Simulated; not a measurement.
## PH6NO3, one structure, two calculations

Cell: a computed structure from the Materials Project (it need not be an observed phase).

```cif
data_PH6NO3
_symmetry_space_group_name_H-M 'P2_1/c'
_symmetry_Int_Tables_number 14
_cell_length_a 6.3121
_cell_length_b 8.2897
_cell_length_c 8.9531
_cell_angle_alpha 90.000
_cell_angle_beta 119.002
_cell_angle_gamma 90.000
loop_
_atom_site_label
_atom_site_type_symbol
_atom_site_symmetry_multiplicity
_atom_site_Wyckoff_symbol
_atom_site_fract_x
_atom_site_fract_y
_atom_site_fract_z
H1 H 4 e 0.8702 0.4551 0.6144
H5 H 4 e 0.8315 0.7777 0.4618
H9 H 4 e 0.3592 0.7696 0.6807
H13 H 4 e 0.3491 0.8525 0.5014
H17 H 4 e 0.2903 0.9659 0.6353
H21 H 4 e 0.5759 0.9036 0.6952
P P 4 e 0.9417 0.6094 0.6895
N N 4 e 0.3961 0.8720 0.6284
O33 O 4 e 0.7744 0.7316 0.5416
O37 O 4 e 0.8633 0.6212 0.8256
O41 O 4 e 0.2111 0.6300 0.7511
```

One atom of each set is listed.

First run. The numbers come from a DFT calculation (PBE, plane waves and PAW, scalar-relativistic, 420 eV cutoff, Γ-centred 4×3×3 k-points, Fermi–Dirac smearing 0.02 eV).

```csv
site,V_zz (10²¹ V/m²),η
H1,1.66,0.00
H5,2.40,0.09
H9,2.43,0.02
H13,2.74,0.03
H17,2.40,0.02
H21,3.18,0.03
P,3.69,0.21
N,-0.87,0.97
O33,11.40,0.64
O37,8.62,0.28
O41,7.37,0.09
```

Second run. The same atoms and settings, except that the functional is r2SCAN and the cutoff is 500 eV.

Q: Given the first result, estimate the second.

A: 

```csv
site,V_zz,η,change of V_zz
H1,1.62,0.00,-0.04
H5,2.30,0.10,-0.10
H9,2.35,0.03,-0.08
H13,2.67,0.03,-0.07
H17,2.32,0.02,-0.08
H21,3.11,0.03,-0.07
P,3.81,0.19,+0.12
N,-0.89,0.99,-0.02
O33,11.57,0.64,+0.17
O37,8.74,0.27,+0.12
O41,7.58,0.07,+0.21
```

The largest change of V_zz is on O41, from 7.37 to 7.58. In per cent, |V_zz| changes by -4 to -2 on H, +3 on P, +1 on N, +1 to +3 on O (all sites that start above 0.5).

The lattice is static: at room temperature ammonium may turn and average the couplings of its hydrogen.
For the second run: The largest force is 0.7 eV/Å, so the atoms aren't at the calculated equilibrium and relaxing them would move these values.

Of two timed runs behind this (inputs of 44 atoms), the shorter needed 62 s of wall time and the longer 2.4 min, on one thread of Arm Neoverse V2. Launch command: `dft run input.yaml --threads 1 --pin off --max-ram 2560MiB --backend cpu --events-out ev --progress --plain --runs-dir out`. The hosts were shared with other jobs. The program was a development build.
